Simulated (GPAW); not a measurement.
Runs of GPAW 26.7.0 on SnO2 (Cassiterite). The structure is tetragonal, space group P4_2/mnm (No. 136). Conventional cell: a = 4.738 Å, b = 4.738 Å, c = 3.187 Å, α = 90.00°, β = 90.00°, γ = 90.00°. Sn (site symmetry mmm) has 6 O at 2.05 to 2.06 Å as nearest neighbours. O (site symmetry m2m) is surrounded by 3 Sn at 2.05 to 2.06 Å. 

```tsv
task	level	potentials or basis	spin	cell	k mesh	maxiter	optimizer	fmax	max steps	k mesh for the Wannier functions	other keys	gap on the mesh (eV)	pressure (GPa)	relaxed volume (Å³/atom)	largest force (eV/Å)
relaxation of cell and atoms	PBE+D4	GPAW PAW data sets (gpaw-data 1.2.1), pw	off	relaxed	4 × 4 × 5	150	FIRE	0.02 eV/Å	60	-	-	0.98	0.1	(a)	0.01
wannier90	RPBE	the program's PAW data sets (release 1.2.1) made for this functional, pw	off	as given	3 × 3 × 4	50	-	-	-	3 × 3 × 4	several, not listed	1.40	14.2	-	(b)
relaxation of cell and atoms	mBEEF	GPAW PAW data sets (gpaw-data 1.2.1), pw	off	relaxed	4 × 4 × 5	150	LBFGS	0.05 eV/Å	100	-	-	1.81	-0.1	12.08	0.02
band structure	OLYP	PAW data sets generated in the run's folder for this functional, pw	SOC, no magnetisation	as given	4 × 4 × 5	150	-	-	-	-	-	1.49	10.5	-	0.20
```

Alike in all rows: cutoff (eV) 800; smearing fermi-dirac 0.05 eV; the mesh is coarse, so values aren't converged.

Question: Estimate the missing entries.

Answer: (a) 12.24; (b) 0.30.

Caveats: some runs use coarse meshes; spin-orbit coupling is left out, which moves the levels of the heavy elements (some runs); the real-space grid changes only in steps as the cell moves (some runs); the PAW data sets were made with another functional, which shifts forces and pressure a little (some runs); spin-orbit coupling was added after a scalar SCF, so levels and gaps hold it while energy, forces, pressure and moments don't (some runs); this program's spin-orbit splittings come out too wide for heavy elements (some runs).

A k mesh can miss the band edges, and rows without SOC leave out spin-orbit coupling on Sn.

Cost: 4 timed runs behind this (inputs of 6 atoms) needed 2.7 to 24 min of wall time each, on one thread of Arm Neoverse V2. For example: OLYP band structure, 2.7 min; PBE+D4 cell relaxation, 7 min; mBEEF cell relaxation, 24 min. The times give a sense of scale, and aren't a controlled comparison. The hosts were shared with other jobs.
